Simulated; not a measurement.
Runs of the program on VRu. The structure is cubic, space group Pm-3m (No. 221). The conventional cell has a = 2.990 Å, b = 2.990 Å, c = 2.990 Å, α = 90.00°, β = 90.00°, γ = 90.00°. Ru (site symmetry m-3m) is surrounded by 8 V at 2.59 Å. V (site symmetry m-3m) has 8 Ru at 2.59 Å as nearest neighbours.

```csv
task,level,spin,U,points for each segment of the path,hubbard projectors,double counting,gap on the mesh (eV),pressure (GPa),moment (μB)
band structure,PBE,"collinear, ferromagnetic start",-,14,-,-,none,3.7,0.00
single point,LDA+U,"collinear, random start","Ru d U = 5 eV, V d U = 5 eV",-,ortho-atomic (the default),fll (the default),none,17.2,1.37
band structure,RPBE,"collinear, ferromagnetic start",-,14,-,-,none,8.2,0.00
band structure,LDA,"collinear, ferromagnetic start",-,14,-,-,none,-11.3,0.00
band structure,BLYP,"collinear, ferromagnetic start",-,14,-,-,none,(a),0.00
single point,LDA+U,"collinear, antiferromagnetic start","Ru d U = 5 eV, V d U = 5 eV",-,ortho-atomic (the default),fll (the default),none,17.2,1.37
single point,LDA+U,"collinear, ferrimagnetic start","Ru d U = 5 eV, V d U = 5 eV",-,ortho-atomic (the default),fll (the default),none,17.2,1.37
single point,LDA+U,"collinear, ferromagnetic start","Ru d U = 5 eV, V d U = 5 eV",-,ortho-atomic (the default),fll (the default),none,17.2,1.37
```

Alike in all rows: potentials or basis built-in PAW; cell as given; k mesh 7 × 7 × 7; cutoff (eV) 420; smearing fermi-dirac 0.05 eV.

Task: Estimate the missing entries.

Result: (a) 13.4.

Caveats: the starting moments weren't kept (some runs); the PAW data sets come from PBE, with cores solved anew for the run's functional, which leaves a small shift of forces and pressure (some runs); the magnetic or orbital state may not be the lowest (some runs); the U is typed as a test and isn't derived for this compound (some runs).

A k mesh can miss the band edges, and the runs leave out spin-orbit coupling on Ru.

A gap of «none» marks a metal or a gap under the smearing width.

Wall-clock times with 2 atoms in the input: LDA band structure, 2.6 s; LDA+U single point (4 runs), 3 to 3.4 s each; PBE band structure, 3.6 s; BLYP band structure, 3.6 s; RPBE band structure, 4.5 s. They ran on 2 threads of Arm Neoverse V2. Launch command: `dft run input.yaml --threads 2 --pin off --max-ram 5632MiB --backend cpu --events-out ev --progress --plain --runs-dir out`. This isn't a like-for-like benchmark. The hosts were shared with other jobs. The program was a development build.
